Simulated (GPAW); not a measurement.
# ZrS (Fm-3m) in GPAW: band structure with PBE+D3(BJ)+U

Aim: the band structure of ZrS with PBE+D3(BJ)+U.

Everything below comes from runs of GPAW 26.7.0. Logs are shortened: lines on timing, memory, paths and dates and some standing lists are left out, and cuts for length are marked. The log counts tension as positive stress, the text compression.

## 1. The crystal as given

The structure is cubic, space group Fm-3m (No. 225). The conventional cell has a = 5.250 Å, b = 5.250 Å, c = 5.250 Å, α = 90.00°, β = 90.00°, γ = 90.00°. Zr (site symmetry m-3m) has 6 S at 2.62 Å as nearest neighbours. Around S (site symmetry m-3m) lie 6 Zr at 2.62 Å.

## 2. Band structure, PBE+D3(BJ)+U, collinear spin, ferromagnetic start

The input, run.py:

```python
from ase.calculators.mixing import SumCalculator
from ase.dft.bandgap import bandgap
from ase.io import read, write
from ase.units import GPa
from dftd3.ase import DFTD3
from gpaw import GPAW, PW

atoms = read('POSCAR')
atoms.set_initial_magnetic_moments([0.5, 0.0])

calc = GPAW(mode=PW(600),
            xc='PBE',
            kpts={'size': (9, 9, 9), 'gamma': False},
            occupations={'name': 'fermi-dirac', 'width': 0.05},
            setups={'S': 'v3', 'Zr': ':d,3.0'},
            nbands=-10,
            convergence={'density': 1e-06, 'energy': 1e-06, 'eigenstates': 1e-10},
            maxiter=50,
            txt='gpaw.txt')
atoms.calc = SumCalculator([calc, DFTD3(method='pbe', damping='d3bj')])
energy = atoms.get_potential_energy()
forces = atoms.get_forces()
stress = atoms.get_stress()
calc.write('gs.gpw')
write('result.traj', atoms)
print(f'Energy: {energy:.6f} eV')
print('Forces (eV/A):')
print(forces.round(4))
print('Stress (GPa):', (stress / GPa).round(3))
print('Moments:', calc.get_magnetic_moments().round(3))
print('Fermi level:', round(calc.get_fermi_level(), 4), 'eV')
print(f'Gap: {bandgap(calc)[0]:.4f} eV, direct: {bandgap(calc, direct=True)[0]:.4f} eV')

path = atoms.cell.bandpath('GXWKGLUWLK,UX', npoints=100, eps=1e-4)
bs_calc = calc.fixed_density(kpts=path, symmetry='off', nbands=-19,
                             convergence={'bands': 'CBM+6.0', 'eigenstates': 1e-6}, txt='bands.txt')
bs = bs_calc.band_structure()
bs.write('bs.json')
print(f'Gap on the path: {bandgap(bs_calc)[0]:.4f} eV')
```

The input, POSCAR:

```
ZrS
1.0
    0.0000000000      2.6250000000      2.6250000000
    2.6250000000      0.0000000000      2.6250000000
    2.6250000000      2.6250000000      0.0000000000
Zr S
1 1
Direct
    0.0000000000      0.0000000000      0.0000000000
    0.5000000000      0.5000000000      0.5000000000
```

Potentials or basis: GPAW PAW data sets (gpaw-data 1.2.1), newer versions, pw.

The run is started by

```bash
OMP_NUM_THREADS=1 python run.py
```

gpaw.txt:

```text
__  _  _
 | _ |_)|_||  |
 |__||  | ||/\| - 26.7.0

Input parameters:
  mode=PW(ecut=600.0),
  convergence={'density': 1e-06, 'energy': 1e-06, 'eigenstates': 1e-10},
  kpts=MonkhorstPack(size=(9, 9, 9), gamma=False),
  maxiter=50,
  nbands=-10,
  occupations=Occupations(name='fermi-dirac', width=0.05),
  setups={'S': 'v3', 'Zr': ':d,3.0'},
  xc=XC(name='PBE')

Diagonalizing LCAO Hamiltonian
Converting LCAO to pw mode

               S

       Zr

Atoms  # Å, Bohr magnetons
|   | symbol |        x |        y |        z |    initial magnetic moments |
|---|--------|----------|----------|----------|-----------------------------|
| 0 |     Zr | 0.000000 | 0.000000 | 0.000000 | ( 0.0000,  0.0000,  0.5000) |
| 1 |      S | 2.625000 | 2.625000 | 2.625000 | ( 0.0000,  0.0000,  0.0000) |

Unit cell  # Å
| periodic |        x |        y |        z |  lengths |    angles |
|----------|----------|----------|----------|----------|-----------|
|      yes | 0.000000 | 2.625000 | 2.625000 | 3.712311 | 60.000000 |
|      yes | 2.625000 | 0.000000 | 2.625000 | 3.712311 | 60.000000 |
|      yes | 2.625000 | 2.625000 | 0.000000 | 3.712311 | 60.000000 |

Number of symmetries: 48
Symmetry operations  # r_c * U_cc + t_c -> r_c
|    | kind |            matrix            |
|----|------|------------------------------|
|  0 |  σ   |  1, 0, 0,  1, 0,-1,  1,-1, 0 |
|  1 |  C2  |  1, 0, 0,  1,-1, 0,  1, 0,-1 |
|  2 |  E   |  1, 0, 0,  0, 1, 0,  0, 0, 1 |
|  3 |  σ   |  1, 0, 0,  0, 0, 1,  0, 1, 0 |
|  4 |  C4  |  1, 0,-1,  1, 0, 0,  1,-1, 0 |
|  5 |  S6  |  1, 0,-1,  1,-1, 0,  1, 0, 0 |
|  6 |  σ   |  1, 0,-1,  0, 1,-1,  0, 0,-1 |
|  7 |  C3  |  1, 0,-1,  0, 0,-1,  0, 1,-1 |
|  8 |  S6  |  1,-1, 0,  1, 0, 0,  1, 0,-1 |
|  9 |  C4  |  1,-1, 0,  1, 0,-1,  1, 0, 0 |
| 10 |  C3  |  1,-1, 0,  0,-1, 1,  0,-1, 0 |
| 11 |  σ   |  1,-1, 0,  0,-1, 0,  0,-1, 1 |
| 12 |  σ   |  0, 1, 0,  1, 0, 0,  0, 0, 1 |
| 13 |  C4  |  0, 1, 0,  0, 1,-1, -1, 1, 0 |
| 14 |  C3  |  0, 1, 0,  0, 0, 1,  1, 0, 0 |
| 15 |  S6  |  0, 1, 0, -1, 1, 0,  0, 1,-1 |
| 16 |  C2  |  0, 1,-1,  1, 0,-1,  0, 0,-1 |
| 17 |  σ   |  0, 1,-1,  0, 1, 0, -1, 1, 0 |
| 18 |  S4  |  0, 1,-1,  0, 0,-1,  1, 0,-1 |
| 19 |  C4  |  0, 1,-1, -1, 1, 0,  0, 1, 0 |
| 20 |  C3  |  0, 0, 1,  1, 0, 0,  0, 1, 0 |
| 21 |  σ   |  0, 0, 1,  0, 1, 0,  1, 0, 0 |
| 22 |  S6  |  0, 0, 1,  0,-1, 1, -1, 0, 1 |
| 23 |  C4  |  0, 0, 1, -1, 0, 1,  0,-1, 1 |
| 24 |  S4  |  0, 0,-1,  1, 0,-1,  0, 1,-1 |
| 25 |  C3  |  0, 0,-1,  0, 1,-1,  1, 0,-1 |
| 26 |  C2  |  0, 0,-1,  0,-1, 0, -1, 0, 0 |
| 27 |  S6  |  0, 0,-1, -1, 0, 0,  0,-1, 0 |
| 28 |  S4  |  0,-1, 1,  1,-1, 0,  0,-1, 0 |
| 29 |  C4  |  0,-1, 1,  0, 0, 1, -1, 0, 1 |
| 30 |  C2  |  0,-1, 1,  0,-1, 0,  1,-1, 0 |
| 31 |  σ   |  0,-1, 1, -1, 0, 1,  0, 0, 1 |
| 32 |  C3  |  0,-1, 0,  1,-1, 0,  0,-1, 1 |
| 33 |  S6  |  0,-1, 0,  0, 0,-1, -1, 0, 0 |
| 34 |  S4  |  0,-1, 0,  0,-1, 1,  1,-1, 0 |
| 35 |  C2  |  0,-1, 0, -1, 0, 0,  0, 0,-1 |
| 36 |  C2  | -1, 1, 0,  0, 1, 0,  0, 1,-1 |
| 37 |  S6  | -1, 1, 0,  0, 1,-1,  0, 1, 0 |
| 38 |  S4  | -1, 1, 0, -1, 0, 1, -1, 0, 0 |
| 39 |  C3  | -1, 1, 0, -1, 0, 0, -1, 0, 1 |
| 40 |  S6  | -1, 0, 1,  0, 0, 1,  0,-1, 1 |
| 41 |  C2  | -1, 0, 1,  0,-1, 1,  0, 0, 1 |
| 42 |  C3  | -1, 0, 1, -1, 1, 0, -1, 0, 0 |
| 43 |  S4  | -1, 0, 1, -1, 0, 0, -1, 1, 0 |
| 44 |  C2  | -1, 0, 0,  0, 0,-1,  0,-1, 0 |
| 45 |  i   | -1, 0, 0,  0,-1, 0,  0, 0,-1 |
| 46 |  σ   | -1, 0, 0, -1, 1, 0, -1, 0, 1 |
| 47 |  C2  | -1, 0, 0, -1, 0, 1, -1, 1, 0 |

BZ-sampling:
  Number of BZ points: 729
  Number of IBZ points: 85

  Your k-points are not as symmetric as your crystal!

  Monkhorst-Pack size: [9, 9, 9]
  Monkhorst-Pack shift: [0.05555555555555555, 0.05555555555555555, 0.05555555555555555]

K-points  # in reciprocal-cell coordinates
|     |                                coordinates |     weight |
|-----|--------------------------------------------|------------|
|   0 | (  0.05555556,   0.05555556,  -0.05555556) | 0.00823045 |
|   1 | (  0.05555556,   0.05555556,   0.05555556) | 0.00274348 |
|   2 | (  0.16666667,  -0.05555556,  -0.05555556) | 0.00823045 |
|   3 | (  0.16666667,   0.05555556,  -0.16666667) | 0.01646091 |
|   4 | (  0.16666667,   0.05555556,  -0.05555556) | 0.01646091 |
|   5 | (  0.16666667,   0.05555556,   0.05555556) | 0.00823045 |
|   6 | (  0.16666667,   0.16666667,  -0.16666667) | 0.00823045 |
|   7 | (  0.16666667,   0.16666667,  -0.05555556) | 0.00823045 |
|   8 | (  0.16666667,   0.16666667,   0.05555556) | 0.00823045 |
|   9 | (  0.16666667,   0.16666667,   0.16666667) | 0.00274348 |
| ... |                                            |            |
|  84 | (  0.50000000,   0.50000000,   0.50000000) | 0.00137174 |

Plane wave coefficients: 1242
Cutoff: 600.0 eV

Spin-components: 2 (collinear spins)
Bands:           19
Projectors:      11
Spin-degeneracy: 1
Datatype:        complex128

Density:
  Valence electrons: 18.0
  Components: 2
  Grid points: [21 21 21]
  Charge: 0.0  # |e|

Potential:
  Grid points: [21 21 21]

species:
  Zr:
    name:    Zirconium
    Z:       40.0
    valence: 12
    core:    28
    charge:  0.0  # [|e|]
    Hubbard: {U: 3.0,  # eV
              l: 2,
              scale: True}
    compensation charges:
      type: gauss
      rc: 0.40  # [Å]
      lmax: 2
    cutoffs:
      filter: 2.39  # [Å]
      core: 1.59  # [Å]
    projectors
    | kind |    occ | energy [eV] | rcut [Å] |
    |------|--------|-------------|----------|
    |   4s |  2.000 |     -54.478 |    1.323 |
    |   5s |  2.000 |      -4.438 |    1.323 |
    |   4p |  6.000 |     -32.467 |    1.334 |
    |   5p |  0.000 |      -1.470 |    1.334 |
    |   4d |  2.000 |      -3.600 |    1.244 |
    |    d |        |      23.611 |    1.244 |

    Using partial waves for Zr as LCAO basis

  S:
    name:    Sulfur
    Z:       16.0
    valence: 6
    core:    10
    charge:  0.0  # [|e|]
    compensation charges:
      type: gauss
      rc: 0.26  # [Å]
      lmax: 2
    cutoffs:
      filter: 2.13  # [Å]
      core: 1.67  # [Å]
    projectors
    | kind |    occ | energy [eV] | rcut [Å] |
    |------|--------|-------------|----------|
    |   3s |  2.000 |     -17.256 |    1.217 |
    |   3p |  4.000 |      -7.009 |    0.953 |
    |    s |        |       9.955 |    1.217 |
    |    p |        |      20.203 |    0.953 |
    |    d |        |       0.000 |    0.847 |

    Using partial waves for S as LCAO basis

Reference energy: -108752.092400  # eV

eigensolver:
  PPCG
  Converge bands: occupied
  niter=2

density mixing:
  MSR1-Mixer
  Pratt-step length: 0.05
  Maximum mixing coefficient: 0.75
  Old densities: 10
  SVD Regularization: 0.005
  Good broyden scale: 1.0
  Trust region scale: 1.0
  Backstep threshold: 4.0
  History deletion threshold: 6.0
  Fourier metric: weight=20.0, sigma=0.015

occupation numbers:
  Fermi-Dirac:
    width: 0.0500  # eV

poisson solver:
  ecut: 4800.0  # eV

xc functional:
  name: PBE with 2 nearest neighbor stencil

convergence criteria:
- Maximum integral of absolute [dens]ity change: 1e-06 electrons / valence electron
- Maximum [total energy] change in last 3 cyles: 1e-06 eV / valence electron
- Maximum integral of absolute [eigenst]ate change: 1e-10 eV^2 / valence electron
maximum number of iterations: 50

SCF iterations
|iter     | |      energy | eigst |  dens |  magmom |
|---------|-|-------------|-------|-------|---------|
|iter:   1| |  -11.980353 | +0.48 |       |  +0.4997|
|iter:   2| |  -11.936768 | -1.32 | -1.13 |  +0.4873|
|iter:   3| |  -11.690722 | -1.45 | -1.17 |  +0.3356|
|iter:   4| |  -11.698622 | -2.79 | -1.65 |  +0.2742|
|iter:   5| |  -11.706507 | -3.44 | -1.91 |  +0.1951|
|iter:   6| |  -11.708170 | -4.49 | -2.35 |  +0.1501|
|iter:   7| |  -11.708952 | -4.62 | -2.62 |  +0.1002|
|iter:   8| |  -11.709232 | -4.71 | -2.91 |  +0.0565|
|iter:   9| |  -11.709367 | -4.39 | -3.15 |  +0.0098|
|iter:  10| |  -11.709375 | -5.69 | -3.63 |  +0.0035|
|iter:  11| |  -11.709377c| -6.82 | -4.05 |  +0.0018|
|iter:  12| |  -11.709377c| -7.00 | -4.52 |  -0.0001|
|iter:  13| |  -11.709377c| -8.90 | -5.46 |  -0.0000|
|iter:  14| |  -11.709377c|-10.37c| -6.15c|  +0.0000|

Converged in 14 steps
Energy contributions relative to reference atoms: (reference = -108752.092400)

Energy contributions:
  Kinetic:           5.950674
  Coulomb:          -6.368081
  Zero:              0.318806
  External:          0.000000
  Xc:              -11.604837
  Entropy:          -0.011879
  Spinorbit:         0.000000
  ----------------------------
  Free energy:     -11.715316
  Extrapolated:    -11.709377

dipole moment: (-19.166124, -19.166124, -19.166124)  # |e|*Ang

Total magnetic moment: (0.000000, 0.000000, 0.000015)

Local magnetic moments
|        x |        y |        z |
|----------|----------|----------|
| 0.000000 | 0.000000 | 0.000008 |  # Zr   0
| 0.000000 | 0.000000 | 0.000001 |  # S    1

Fermi level: 11.719
Eigenvalues  # (at kpt = [0.056, 0.056, -0.056])
| band index |      eig [eV] | occ [0-1] |      eig [eV] | occ [0-1] |
|------------|---------------|-----------|---------------|-----------|
|          0 |       -39.361 |     1.000 |       -39.361 |     1.000 |
|        ... |               |           |               |           |
|          4 |        -4.341 |     1.000 |        -4.341 |     1.000 |
|          5 |         6.925 |     1.000 |         6.925 |     1.000 |
|          6 |         7.486 |     1.000 |         7.486 |     1.000 |
|          7 |         7.530 |     1.000 |         7.530 |     1.000 |
|          8 |        10.195 |     1.000 |        10.195 |     1.000 |
|          9 |        10.743 |     1.000 |        10.743 |     1.000 |
|         10 |        10.744 |     1.000 |        10.744 |     1.000 |
|         11 |        11.553 |     0.965 |        11.553 |     0.965 |
|         12 |        12.074 |     0.001 |        12.074 |     0.001 |
|         13 |        13.853 |     0.000 |        13.853 |     0.000 |
|         14 |        18.957 |     0.000 |        18.957 |     0.000 |
|         15 |        22.707 |     0.000 |        22.707 |     0.000 |
|         16 |        22.808 |     0.000 |        22.808 |     0.000 |
|         17 |        23.626 |     0.000 |        23.626 |     0.000 |
|         18 |        25.223 |     0.000 |        25.223 |     0.000 |

No gap
No difference between direct/indirect transitions

Forces  # eV/Ang
|        x |       y |        z |
|----------|---------|----------|
| -0.00000 | 0.00000 | -0.00000 |  # Zr   0
|  0.00000 | 0.00000 |  0.00000 |  # S    1

Stress tensor  # eV/Ang^3
|         x |         y |         z |
|-----------|-----------|-----------|
| -0.011312 | -0.000000 | -0.000000 |
| -0.000000 | -0.011312 | -0.000000 |
| -0.000000 | -0.000000 | -0.011312 |

# Writing to gs.gpw (mode='')
```

Run time: 3.5 min. Hardware: 1 thread of Arm Neoverse V1, shared host; peak memory 0.4 GiB.

Results:

```
Free energy                : -12.7108 eV
Pressure                   : -2.8 GPa
Band gap along the path    : none (metal or under the smearing width)
Net moment                 : 0.00 μB per cell
Dispersion energy per atom : -0.498 eV
```

Levels at the corners of the path, in eV from the Fermi level:
Spin up:
```
point  band 7  band 8  band 9  band 10  band 11  band 12
    Γ   -3.88   -3.88   -1.42    -1.42    -1.42    -0.43
    X   -4.85   -4.85   -3.59     0.84     2.35     2.48
    W   -6.30   -6.30   -0.08    -0.08     1.76     2.49
    K   -6.53   -5.54   -1.63     1.84     1.99     2.54
    Γ   -3.88   -3.88   -1.42    -1.42    -1.42    -0.43
    L   -6.12   -6.12    1.44     1.55     1.55     1.75
    U   -6.53   -5.54   -1.63     1.84     1.99     2.54
    W   -6.30   -6.30   -0.08    -0.08     1.76     2.49
    L   -6.12   -6.12    1.44     1.55     1.55     1.75
    K   -6.53   -5.54   -1.63     1.84     1.99     2.54
    U   -6.53   -5.54   -1.63     1.84     1.99     2.54
    X   -4.85   -4.85   -3.59     0.84     2.35     2.48
```
Spin down:
| point | band 7 | band 8 | band 9 | band 10 | band 11 | band 12 |
| --- | --- | --- | --- | --- | --- | --- |
| Γ | -3.88 | -3.88 | -1.42 | -1.42 | -1.42 | -0.43 |
| X | -4.85 | -4.85 | -3.59 | 0.84 | 2.35 | 2.48 |
| W | -6.30 | -6.30 | -0.08 | -0.08 | 1.76 | 2.49 |
| K | -6.53 | -5.54 | -1.63 | 1.84 | 1.99 | 2.54 |
| Γ | -3.88 | -3.88 | -1.42 | -1.42 | -1.42 | -0.43 |
| L | -6.12 | -6.12 | 1.44 | 1.55 | 1.55 | 1.75 |
| U | -6.53 | -5.54 | -1.63 | 1.84 | 1.99 | 2.54 |
| W | -6.30 | -6.30 | -0.08 | -0.08 | 1.76 | 2.49 |
| L | -6.12 | -6.12 | 1.44 | 1.55 | 1.55 | 1.75 |
| K | -6.53 | -5.54 | -1.63 | 1.84 | 1.99 | 2.54 |
| U | -6.53 | -5.54 | -1.63 | 1.84 | 1.99 | 2.54 |
| X | -4.85 | -4.85 | -3.59 | 0.84 | 2.35 | 2.48 |

Caveat: pairwise dispersion overbinds metals, which lowers pressure and volume.

## 3. For comparison

An earlier run on the cell as given: functional PBE; potentials or basis GPAW PAW data sets (gpaw-data 1.2.1); cutoff 600 eV; basis pw; k mesh 9 × 9 × 9; occupations fermi-dirac, width 0.05 eV; no spin polarisation.

- Pressure: -2.3 GPa
- Band gap on the k mesh: none (metal or under the smearing width)
